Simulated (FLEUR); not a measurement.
Input of a FLEUR MaX-R8.1 (later development tree) run:

The input inp.xml:

```xml
<?xml version="1.0" encoding="UTF-8" standalone="no"?>
<fleurInput fleurInputVersion="0.39">
   <comment>
      CuO                                                                                                 
   </comment>
   <calculationSetup>
      <cutoffs Kmax="5.1" Gmax="15.8" GmaxXC="15.8" numbands="0"/>
      <scfLoop itmax="100" minDistance="0.0002" maxIterBroyd="50" imix="Anderson" alpha="0.05" precondParam="0.0" spinf="2.0" sdNocoIR="T"/>
      <coreElectrons ctail="T" frcor="F" kcrel="0" coretail_lmax="0"/>
      <xcFunctional name="PBEs" relativisticCorrections="F"/>
      <magnetism jspins="1"/>
      <soc l_soc="F" theta="0.0" phi="0.0" spav="F"/>
      <expertModes spex="0" secvar="F"/>
      <geometryOptimization l_f="F" forcealpha="1.0" forcemix="BFGS" epsdisp="0.00001" epsforce="0.00001"/>
      <ldaU l_linMix="F" mixParam="0.05" spinf="1.0"/>
   </calculationSetup>
   <cell>
      <bzIntegration valenceElectrons="50.0" mode="hist" fermiSmearingEnergy="0.00183747">
         <kPointListSelection listName="default-1"/>
         <!-- k-points included here -->
         <xi:include xmlns:xi="http://www.w3.org/2001/XInclude" href="kpts.xml"> </xi:include>
      </bzIntegration>
      <!-- symmetry operations included here -->
      <xi:include xmlns:xi="http://www.w3.org/2001/XInclude" href="sym.xml"> </xi:include>
      <bulkLattice scale="1.0">
         <bravaisMatrix>
            <row-1>    4.4254551248945093    -3.2338883170279797     0.0000000000000000</row-1>
            <row-2>    4.4254551248945093     3.2338883170279797     0.0000000000000000</row-2>
            <row-3>   -1.6063190350504741     0.0000000000000000     9.5579879299793777</row-3>
         </bravaisMatrix>
      </bulkLattice>
   </cell>
   <atomSpecies>
      <species name="Copper (Cu)" element="Cu" atomicNumber="29">
         <mtSphere radius="1.92" gridPoints="639" logIncrement="0.019"/>
         <atomicCutoffs lmax="8" lnonsphr="8"/>
         <electronConfig flipSpins="F">
            <coreConfig>(1s1/2) (2s1/2) (2p1/2) (2p3/2)</coreConfig>
            <valenceConfig>(3s1/2) (3p1/2) (3p3/2) (4s1/2) (3d3/2) (3d5/2)</valenceConfig>
            <stateOccupation state="(4s1/2)" spinUp="0.500000" spinDown="0.500000"/>
         </electronConfig>
         <energyParameters s="4" p="4" d="3" f="4"/>
         <ldaU l="2" U="2" J="0.0" l_amf="F"/>
         <lo type="SCLO" l="0" n="3" eDeriv="0"/>
         <lo type="SCLO" l="1" n="3" eDeriv="0"/>
         <lo type="SCLO" l="1" n="3" eDeriv="1"/>
         <lo type="SCLO" l="3" n="4" eDeriv="2"/>
      </species>
      <species name="Oxygen (O)" element="O" atomicNumber="8">
         <mtSphere radius="1.46" gridPoints="489" logIncrement="0.022"/>
         <atomicCutoffs lmax="8" lnonsphr="8"/>
         <electronConfig flipSpins="F">
            <coreConfig>(1s1/2)</coreConfig>
            <valenceConfig>(2s1/2) (2p1/2) (2p3/2)</valenceConfig>
            <stateOccupation state="(2p1/2)" spinUp="0.666667" spinDown="0.666667"/>
            <stateOccupation state="(2p3/2)" spinUp="1.333333" spinDown="1.333333"/>
         </electronConfig>
         <energyParameters s="2" p="2" d="3" f="4"/>
         <lo type="SCLO" l="0" n="2" eDeriv="2"/>
         <lo type="SCLO" l="1" n="2" eDeriv="2"/>
         <lo type="SCLO" l="2" n="3" eDeriv="2"/>
      </species>
   </atomSpecies>
   <atomGroups>
      <atomGroup species="Copper (Cu)">
         <relPos label="                   1">1.000/2.000 .0000000000 1.000/2.000</relPos>
         <relPos label="                   2">.0000000000 1.000/2.000 .0000000000</relPos>
         <force calculate="T" relaxXYZ="TTT"/>
      </atomGroup>
      <atomGroup species="Oxygen (O)">
         <relPos label="                   3">.4184000000 -.4184000000 -1.000/4.000</relPos>
         <relPos label="                   4">-.4184000000 .4184000000 1.000/4.000</relPos>
         <force calculate="T" relaxXYZ="TTT"/>
      </atomGroup>
   </atomGroups>
   <output dos="F" band="F" slice="F">
      <checks vchk="F" cdinf="F"/>
      <bandDOS minEnergy="-.5*Htr" maxEnergy="0.5*Htr" sigma="0.015" storeEVData="T"/>
      <vacuumDOS vacdos="F" integ="F" star="F" nstars="0" locx1="0.0" locy1="0.0" locx2="0.0" locy2="0.0" nstm="0" tworkf="0.0"/>
      <unfoldingBand unfoldBand="F" supercellX="1" supercellY="1" supercellZ="1"/>
      <plotting iplot="0" polar="F">
         <plot TwoD="T" vec1="  1.0  0.0  0.0" vec2="  0.0  1.0  0.0" vec3="  0.0  0.0  1.0" zero="  0.0  0.0  0.0" file="plot"/>
      </plotting>
      <chargeDensitySlicing numkpt="0" minEigenval="0.0" maxEigenval="0.0" nnne="0" pallst="F"/>
      <specialOutput eonly="F"/>
      <moessbauerParams electricFieldGradient="T" isomerShift="T" coreHyperfine="T" valenceHyperfine="T"/>
      <magneticCircularDichroism mcd="F" energyLo="-10.0" energyUp="0.0"/>
   </output>
  <!-- We include the file relax.xml here to enable relaxations (see documentation) -->
  <xi:include xmlns:xi="http://www.w3.org/2001/XInclude" href="relax.xml"> <xi:fallback/> </xi:include>
</fleurInput>
```

The input crystal.txt:

```
CuO
&input cartesian=F /
2.3418500000  -1.7113000000  0.0000000000
2.3418500000  1.7113000000  0.0000000000
-0.8500274268  0.0000000000  5.0578693947
1.8897261246
1.0 1.0 1.0

4
29 0.5000000000  0.0000000000  0.5000000000
29 0.0000000000  0.5000000000  0.0000000000
8 0.4184000000  0.5816000000  0.7500000000
8 0.5816000000  0.4184000000  0.2500000000

&kpt div1=8 div2=8 div3=4 gamma=T /
```

Potentials or basis: all-electron, FLAPW.

Command:

```bash
$ inpgen -f crystal.txt -profile fastHighL
$ # inp.xml edited to the form shown
$ fleur_MPI
```

Q: Estimate the band gap on the k mesh.

A: None (metal or under the smearing width).

Core levels (eV from the Fermi level):
| atom | levels |
| --- | --- |
| 1 Cu | 1s1/2 -8838.2, 2s1/2 -1058.8, 2p1/2 -927.5, 2p3/2 -907.0 |
| 2 Cu | 1s1/2 -8838.2, 2s1/2 -1058.8, 2p1/2 -927.5, 2p3/2 -907.0 |
| 3 O | 1s1/2 -504.9 |
| 4 O | 1s1/2 -504.9 |

Caveat: the run has no spin polarisation; U without spin polarisation on a metal has little footing.

The PBEsol+U single point behind this (4 atoms in its input) took 3.2 min of wall time on one thread of Arm Neoverse V2. The command was `inpgen -f crystal.txt -profile fastHighL; fleur_MPI`. The host was shared with other jobs.
